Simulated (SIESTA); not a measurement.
The system is Mg2Ge.

```
Ge Mg
1.0
     0.00000    3.18900    3.18900
     3.18900    0.00000    3.18900
     3.18900    3.18900    0.00000
Ge Mg
1 2
Direct
  0.00000 0.00000 0.00000
  0.75000 0.75000 0.75000
  0.25000 0.25000 0.25000
```

Base run:

- Program: SIESTA 5.4.2
- Functional: LDA
- Potentials or basis: PseudoDojo 0.4 standard (LDA files)
- Basis: DZP (energy shift 0.003 Ry; two zetas on semicore shells)
- Grid cutoff: 800 Ry
- Energy shift: 0.003 Ry
- k mesh: 7 × 7 × 7
- Occupations: fermi-dirac, width 0.05 eV
- Spin: no spin polarisation

Its results: band gap on the k mesh 0.23 eV, indirect (least direct gap 0.81 eV); pressure -1.3 GPa.

**Question.** The run is repeated on the same cell with these changes: functional from LDA to PBE; potentials or basis from PseudoDojo 0.4 standard (LDA files) to PseudoDojo 0.4 standard (PBE files). What comes out?

**Answer.** Band gap on the k mesh 0.20 eV, indirect (least direct gap 0.92 eV); pressure 1.9 GPa.

Caveats: the mesh misses the band edges, which the band path finds closer together; the basis of atomic orbitals isn't converged, which shifts pressures, moduli and gaps.

Wall times with 3 atoms in the input: LDA band structure, 41 s; PBE band structure, 41 s. They ran on one thread of Arm Neoverse V1. Launch command: `siesta < Mg2Ge.fdf > Mg2Ge.out 2>&1`. This isn't a like-for-like benchmark. The hosts were shared, so the times are rough.
